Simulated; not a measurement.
LaAs: elastic constants from stress and strain

```xyz
2
Lattice="0.0000 3.0625 3.0625 3.0625 0.0000 3.0625 3.0625 3.0625 0.0000" Properties=species:S:1:pos:R:3 pbc="T T T"
La    0.0000    0.0000    0.0000
As    3.0625    3.0625    3.0625
```

Atom numbers follow the list: La1, As2.

The cell is COD entry 9008656, as deposited and not checked against the literature; nothing was relaxed.

No spin–orbit coupling, which matters for the heavy atoms here.

Method: DFT, PBE, all-electron LAPW, scalar-relativistic.

Numerical set-up: a Γ-centred 12×12×12 k mesh, Fermi–Dirac smearing of 0.05 eV, basis error target 1 meV/atom, no spin polarisation.

The unstrained cell is at 2.38 GPa. Large strains and very small stresses are left out. Each strain is applied once, with fractional coordinates held (clamped ions), and σ below is the change of stress, positive in tension. One finite strain gives stress–strain coefficients at this pressure with an error of the order of the strain times third-order constants, a few per cent for each per cent of strain. In a metal the k mesh adds noise of tens of per cent to soft shears.

(1) With equal xy, yz and zx engineering shear strains of -1 %, the run gives σxy = -0.28 GPa and γxy = 2εxy = -0.0100. Which stiffness follows?

(2) Estimate the stiffness probed by this change, and the stress that it gives: z strained by -3 % at fixed volume.

(3) Scaling the volume by 0.9800 and 1.0200 gives 3.95 GPa and 0.96 GPa. Combine this with the best C11 − C12 to estimate C11 and C12.

Answers

(1) C44 (clamped ions) = σxy/γxy = 28 GPa.

(2) σzz − σxx = -7.29 GPa and εzz − εxx = -0.0453, so C11 − C12 = (σzz − σxx)/(εzz − εxx) = 161 GPa.

(3) B = −ΔP/Δln V = 74.8 GPa = (C11 + 2 C12)/3; with C11 − C12 = 160.7 GPa, C11 = B + (2/3)(C11 − C12) = 182 GPa and C12 = B − (C11 − C12)/3 = 21 GPa.

Cost: 5 timed runs behind this (inputs of 2 atoms) needed 8.4 to 16 s of wall time each (median 9.5 s), on one thread of AMD EPYC 9R45 (Zen 5), where recorded. Launch command of the longest: `dft run input.yaml --threads 1 --pin off --max-ram 2048MiB --backend cpu --events-out ev --progress --plain --runs-dir out`. Some hosts were shared, so the times are rough. The program was a development build.
